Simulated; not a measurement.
Runs of the program on La3AlN. It takes space group Pm-3m (No. 221, cubic). The conventional cell has a = 5.098 Å, b = 5.098 Å, c = 5.098 Å, α = 90.00°, β = 90.00°, γ = 90.00°. La (site symmetry 4/mmm) has 2 N at 2.55 Å as nearest neighbours. Al (site symmetry m-3m) is surrounded by 12 La at 3.60 Å. Around N (site symmetry m-3m) lie 6 La at 2.55 Å. The cell comes from a database or a generator and needn't be the stable form of this composition.

```tsv
level	U	hubbard projectors	double counting	gap on the mesh (eV)	pressure (GPa)
PBEsol	-	-	-	none	(a)
PBEsol+U	La f U = 4 eV	ortho-atomic (the default)	fll (the default)	none	-1.1
PBEsol+U	La f U = 3 eV	ortho-atomic (the default)	fll (the default)	none	-1.5
PBEsol+U	La f U = 2 eV	ortho-atomic (the default)	fll (the default)	none	(b)
PBEsol+U	La f U = 1 eV	ortho-atomic (the default)	fll (the default)	none	-2.2
```

Alike in all rows: task projected density of states; potentials or basis built-in PAW; no spin polarisation; cell as given; k mesh 5 × 5 × 5; cutoff (eV) 420; smearing fermi-dirac 0.05 eV.

Fill in the values left out.

(a) -2.6; (b) -1.9.

Caveats: the PAW data sets come from PBE, with cores solved anew for the run's functional, which leaves a small shift of forces and pressure; the density of states is complete only up to the lowest level of the last band computed; the magnetic or orbital state may not be the lowest (some runs); U without spin polarisation on a metal has little footing (some runs).

A k mesh can miss the band edges, and the runs leave out spin-orbit coupling on La.

A gap of «none» marks a metal or a gap under the smearing width.

Timing: 5 timed runs behind this (inputs of 5 atoms) took 2.5 to 3.6 s of wall time each (median 3.4 s), on 2 threads of Intel Xeon 6975P-C (Granite Rapids). Launch command: `dft run input.yaml --threads 2 --pin off --max-ram 5632MiB --backend cpu --events-out ev --progress --plain --runs-dir out`. The hosts were shared with other jobs. The program was a development build.
